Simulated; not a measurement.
A run of the program is set up as follows.

The input input.yaml:

```yaml
crystal:
  lattice:
    - [0.0, 3.08, 3.08]
    - [3.08, 0.0, 3.08]
    - [3.08, 3.08, 0.0]
  atoms:
    - { symbol: Te, position: [0.5, 0.5, 0.5] }
    - { symbol: In, position: [0.0, 0.0, 0.0] }
hamiltonian:
  xc: pbe
  pseudopotentials: { kind: paw }
kpoints:
  mp_grid: { grid: [8, 8, 8] }
scf:
  occupations: { method: fermi_dirac, width: 0.05 }
basis:
  ecutwfc: "600 eV"
output:
  forces: true
  stress: true
  eigenvalues: true
```

Potentials or basis: built-in PAW.

Run with:

```sh
$ dft run input.yaml --threads 2 --pin off --max-ram 5120MiB --backend cpu --events-out ev --progress --plain --runs-dir out
```

Problem. Estimate the band gap on the k mesh.

Solution. None (metal or under the smearing width).

Problem. Predict the pressure.

Solution. 3.0 GPa.

The run has no spin-orbit coupling, so splittings on Te are missing.

Cost: the PBE single point behind this (2 atoms in its input) needed 1.9 s of wall time on 2 threads of Arm Neoverse V1, with a peak memory of 0.38 GiB. The host was shared, so the time is rough. The program was a development build.
